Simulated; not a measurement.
Runs of the program on Sr2CuO3. Symmetry: Immm, No. 71, orthorhombic system. The conventional cell has a = 3.485 Å, b = 3.912 Å, c = 12.688 Å, α = 90.00°, β = 90.00°, γ = 90.00°. Sr (site symmetry mm2) is surrounded by 7 O at 2.52 to 2.62 Å. Around Cu (site symmetry mmm) lie 4 O at 1.95 to 1.96 Å. Around O (site symmetry mmm) lie 2 Cu at 1.96 Å. Around O (site symmetry mm2) lie 1 Cu at 1.95 Å.

| task | level | spin | cell | k mesh | cutoff (eV) | points for each segment of the path | gap on the mesh (eV) | pressure (GPa) | relaxed volume (Å³/atom) | largest force (eV/Å) |
| --- | --- | --- | --- | --- | --- | --- | --- | --- | --- | --- |
| band structure | r2SCAN | off | as given | 10 × 10 × 10 | 500 | 14 | none | 0.1 | - | 0.13 |
| band structure | revPBE | off | as given | 10 × 10 × 10 | 420 | 14 | none | 5.9 | - | 0.25 |
| relaxation of cell and atoms | PBEsol+D4 | off | relaxed | 10 × 10 × 10 | 420 | - | - | 0.0 | 13.99 | - |
| band structure | r2SCAN | SOC, no magnetisation | as given | 7 × 7 × 7 | 500 | 14 | none | (a) | - | 0.13 |
| band structure | BLYP | off | as given | 10 × 10 × 10 | 420 | 14 | none | (b) | - | 0.31 |
| relaxation of cell and atoms | RPBE | off | relaxed | 10 × 10 × 10 | 420 | - | none | 0.0 | (c) | - |
| relaxation of cell and atoms | BLYP | off | relaxed | 10 × 10 × 10 | 420 | - | - | 0.0 | 15.42 | 0.01 |
| relaxation of cell and atoms | revPBE | off | relaxed | 10 × 10 × 10 | 420 | - | - | 0.0 | 15.28 | - |

Alike in all rows: potentials or basis built-in PAW; smearing fermi-dirac 0.05 eV.

Question: Estimate the missing entries.

Answer: (a) 0.2; (b) 7.2; (c) 15.44.

Caveats: the PAW data sets come from PBE, with cores solved anew for the run's functional, which leaves a small shift of forces and pressure; semilocal functionals often make such compounds metallic where correlation or magnetic order opens a gap, which also shifts bond lengths (some runs); an odd number of electrons without spin polarisation forces a metal (some runs); a magnetic or distorted state may lie lower (some runs); the plane-wave basis is chosen anew once the cell has moved, so the energies of steps on either side of that aren't comparable (some runs).

A k mesh can miss the band edges, and rows without SOC leave out spin-orbit coupling on Sr.

A gap of «none» marks a metal or a gap under the smearing width.

Runs at the PBE level aren't shown here.

Cost: 8 timed runs behind this (inputs of 6 atoms) took 25 s to 4.3 min of wall time each (median 1.7 min), on 2 threads of AMD EPYC 7R43 (Zen 3) or Intel Xeon Platinum 8259CL (Skylake/Cascade Lake). Of these: BLYP band structure, 25 s; revPBE band structure, 30 s; PBEsol+D4 cell relaxation, 98 s; revPBE cell relaxation, 1.8 min; RPBE cell relaxation, 2.8 min; r2SCAN band structure with spin-orbit coupling, 4.3 min. Launch command: `dft run input.yaml --threads 2 --pin off --max-ram 5632MiB --backend cpu --events-out ev --progress --plain --runs-dir out`. The times give a sense of scale, and aren't a controlled comparison. The hosts were shared, so the times are rough. The program was a development build.
